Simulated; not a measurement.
Crystal: BaCoSO.

```xyz
8
Lattice="2.0177 -6.4569 0.0000 2.0177 6.4569 0.0000 0.0000 0.0000 6.1795" Properties=species:S:1:pos:R:3 pbc="T T T"
Ba    2.0177    1.4673    4.6347
Ba    2.0177   -1.4673    1.5449
Co    2.0177    5.2383    4.6347
Co    2.0177   -5.2383    1.5449
S     2.0177   -2.4592    4.6347
S     2.0177    2.4592    1.5449
O     0.0000    0.0000    0.0000
O     0.0000    0.0000    3.0898
```

The cell is a database's computed one.

Base run:

- Program: an electronic-structure code
- Functional: PBE
- Potentials or basis: built-in PAW
- Cutoff: 420 eV (not typed: the program's choice for these potentials)
- k mesh: 6 × 6 × 4
- Occupations: fermi-dirac, width 0.05 eV
- Spin: collinear spin, ferromagnetic start
- Starting moments: [0.0, 0.0, 4.0, 4.0, 0.0, 0.0, 0.0, 0.0] μB
- Fixed moment: 8 μB

Its results: pressure -2.0 GPa; site moments Ba +0.09; Co +2.46; S +0.27; O +0.39 μB; largest force 0.795 eV/Å.

**Question.** The run is repeated on the same cell with these changes: fixed moment from 8 μB to 3 μB; moments at the start from [0.0, 0.0, 4.0, 4.0, 0.0, 0.0, 0.0, 0.0] to [0.0, 0.0, 1.5, 1.5, 0.0, 0.0, 0.0, 0.0]. What comes out?

**Answer.** Pressure -6.4 GPa; site moments Ba -0.00; Co +1.23; S +0.04; O +0.12 μB; largest force 1.004 eV/Å.

Caveats: the total moment is fixed, so each spin has its own Fermi level; the thresholds are loose for stress; forces of over 1 eV/Å show positions far from the minimum, so gaps and moduli don't describe the material at rest (some runs).

Run times: of two timed runs behind this (PBE single point; inputs of 8 atoms), the shorter took 19 s of wall time and the longer 21 s, on 4 threads of Arm Neoverse V1. Launch command: `dft run input.yaml --threads 4 --pin off --max-ram 11264MiB --backend cpu --events-out ev --progress --plain --runs-dir out`. The hosts were shared, and the program was a development build.
